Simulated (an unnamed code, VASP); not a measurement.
**One calculation of TiAl3, two programs**

```
Ti Al
1.0
    -1.92267    1.92267    4.31140
     1.92267   -1.92267    4.31140
     1.92267    1.92267   -4.31140
Ti Al
1 3
Cartesian
  0.0000 0.0000 0.0000
  0.0000 0.0000 4.3114
  0.0000 1.9227 2.1557
  1.9227 0.0000 2.1557
```

The cell comes from a database or a generator and needn't be the stable form of this composition.

Alike in both runs: functional PBE; k mesh 16 × 16 × 16; occupations gaussian, width 0.1 eV; no spin polarisation.

The unnamed code relaxed the structure, and its values are those at the end. VASP's run is a single point on that final structure, the one shown.

```csv
,VASP,unnamed code
version,VASP 6.6.1,unnamed code
potentials or method,"VASP PAW PBE potentials, release 64 (Ti_sv, Al)","scalar-relativistic, plane waves, PAW"
plane-wave cutoff (eV),520,420
valence electrons in the cell,21,21
```

|  | VASP | unnamed code | unnamed code less VASP |
| --- | --- | --- | --- |
| gap on the k mesh at the Fermi level (eV) | none | none | - |
| pressure (GPa) | -0.1 | 0.0 | +0.06 |

A gap of «none» marks a metal or a gap that the smearing closes.
